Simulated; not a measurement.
## FePbO3 from FeO and PbO2: a reaction energy, step by step

Program: the DFT code, driven from Python.

Notebook, run cell by cell (the value of a cell's last expression is shown):

**Cell 1**
```python
from collections import Counter
import warnings

import dft
import numpy as np
```

**Cell 2**
```python
CUTOFF_EV = 500
KSPACING = 0.3
OCCUPATIONS = 'gaussian'
SMEARING_WIDTH = 0.02
```

**Cell 3**
```python
PHASES = {
    'FePbO3 Pm-3m': (
        [(3.947544, 0.0, 0.0), (0.0, 3.947544, 0.0), (0.0, 0.0, 3.947544)],
        [
            ('Fe', (0.5, 0.5, 0.5)),
            ('Pb', (0.0, 0.0, 0.0)),
            ('O', (0.5, 0.5, 0.0)),
            ('O', (0.5, 0.0, 0.5)),
            ('O', (0.0, 0.5, 0.5)),
        ],
    ),
    'FeO R-3m': (
        [(1.518821, 0.876892, 2.519577), (-1.518821, 0.876892, 2.519577), (0.0, -1.753783, 2.519577)],
        [
            ('Fe', (0.0, 0.0, 0.0)),
            ('O', (0.5, 0.5, 0.5)),
        ],
    ),
    'PbO2 Fm-3m': (
        [(0.0, 2.57, 2.57), (2.57, 0.0, 2.57), (2.57, 2.57, 0.0)],
        [
            ('Pb', (0.0, 0.0, 0.0)),
            ('O', (0.25, 0.25, 0.25)),
            ('O', (0.75, 0.75, 0.75)),
        ],
    ),
}
MOMENTS = {'Fe': 3.5}  # parallel starting moments in muB
```

**Cell 4**
```python
def build(vectors, sites):
    crystal = dft.Crystal(lattice=dft.Lattice.of(vectors))
    for symbol, position in sites:
        crystal = crystal.atom(symbol, position)
    return crystal
```

**Cell 5**
```python
POLARISED = {'FePbO3 Pm-3m', 'FeO R-3m'}
```

**Cell 6**
```python
ELEMENTS = {'-'}
```

**Cell 7**
```python
def compute(name, crystal):
    calc = (
        crystal.calculation()
        .functional(dft.Functional.PBESOL)
        .accuracy('low')
        .mixing('broyden', preconditioner='local_kerker')
        .eigensolver('auto', full_accuracy=True)
        .basis(CUTOFF_EV)
        .kpoints(spacing=KSPACING)
        .occupations(OCCUPATIONS, width=SMEARING_WIDTH)
        .stress()
    )
    if 'Fe' in crystal.species() and name not in ELEMENTS:
        calc = calc.hubbard('Fe', 'd', u_eff=4.5)
    if name in POLARISED:
        calc = calc.spin('collinear')
    return calc.run()
```

**Cell 8**
```python
def counts(outcome):
    return Counter(site.symbol for site in outcome.lattice.sites)
```

**Cell 9**
```python
def volume_per_atom(outcome):
    return abs(np.linalg.det(outcome.lattice.cell_ang)) / len(outcome.lattice.sites)

warnings.simplefilter('ignore', dft.DeckWarning)
```

**Cell 10**
```python
phases = {name: build(*cell) for name, cell in PHASES.items()}
for name in ['FePbO3 Pm-3m', 'FeO R-3m']:
    phases[name] = phases[name].moments({e: m for e, m in MOMENTS.items() if e in phases[name].species()})
```

**Cell 11**
```python
done = {}
for name, crystal in phases.items():
    done[name] = compute(name, crystal)
    print(f'{name}: {done[name].report["energy_sigma0_ev"]:.4f} eV, {len(done[name].lattice.sites)} atoms')
```
Output:
```text
FePbO3 Pm-3m: -17881.6740 eV, 5 atoms
FeO R-3m: -5007.4825 eV, 2 atoms
PbO2 Fm-3m: -12873.6688 eV, 3 atoms
```

**Cell 12**
```python
elements = sorted(counts(done['FePbO3 Pm-3m']))
matrix = np.array([[counts(done[name])[e] for name in ('FeO R-3m', 'PbO2 Fm-3m')] for e in elements], float)
x = np.linalg.lstsq(matrix, [counts(done['FePbO3 Pm-3m'])[e] for e in elements], rcond=None)[0]
energy = done['FePbO3 Pm-3m'].report['energy_sigma0_ev'] - sum(k * done[name].report['energy_sigma0_ev'] for k, name in zip(x, ('FeO R-3m', 'PbO2 Fm-3m')))
n = len(done['FePbO3 Pm-3m'].lattice.sites)
before = sum(k * len(done[name].lattice.sites) * volume_per_atom(done[name]) for k, name in zip(x, ('FeO R-3m', 'PbO2 Fm-3m'))) / n
print(f'{x[0]:.3f} cells of FeO R-3m + {x[1]:.3f} cells of PbO2 Fm-3m -> 1 cell of FePbO3 Pm-3m')
print(f'reaction energy {1000 * energy / n:+.1f} meV/atom ({96.4853 * energy / n:+.2f} kJ per mole of atoms)')
print(f'volume per atom {before:.3f} -> {volume_per_atom(done["FePbO3 Pm-3m"]):.3f} A^3')
```
Output:
```text
1.000 cells of FeO R-3m + 1.000 cells of PbO2 Fm-3m -> 1 cell of FePbO3 Pm-3m
reaction energy -104.6 meV/atom (-10.09 kJ per mole of atoms)
volume per atom 10.817 -> 12.303 A^3
```

The reaction energy is -104.6 meV an atom, so the product lies below the reactants. The volume per atom goes from 10.817 to 12.303 Å³ (+13.7 %).

What to keep in mind:
- The settings weren't tested for convergence.
- Other magnetic orders than the one started from may lie lower.
- U, its shell and the double counting are chosen to explore, and aren't derived for this compound.
- The meshes are coarse for the metals among these phases, whose energies can be off by up to 40 meV an atom.
- Spin-orbit coupling, which matters for elements this heavy, is left out.
- The cells come from databases of deposited and of computed structures, and not all need be stable phases.
- The reactants and the product are the structures named, not necessarily the lowest of each compound, so sign and change of volume hang on that choice. Magnetic phases start from parallel moments and may not end in their lowest magnetic state. A semilocal functional's error on such energies is often 0.05 to 0.1 eV an atom, and 0.1 to 0.3 eV against gases such as O2 or F2.
- The script silences the warnings on its input, which a real study should read.
- Finished in 30 s on 1 thread of AMD EPYC 9R45 96-Core Processor (Zen 5), on a shared host, peak memory 0.82 GiB.
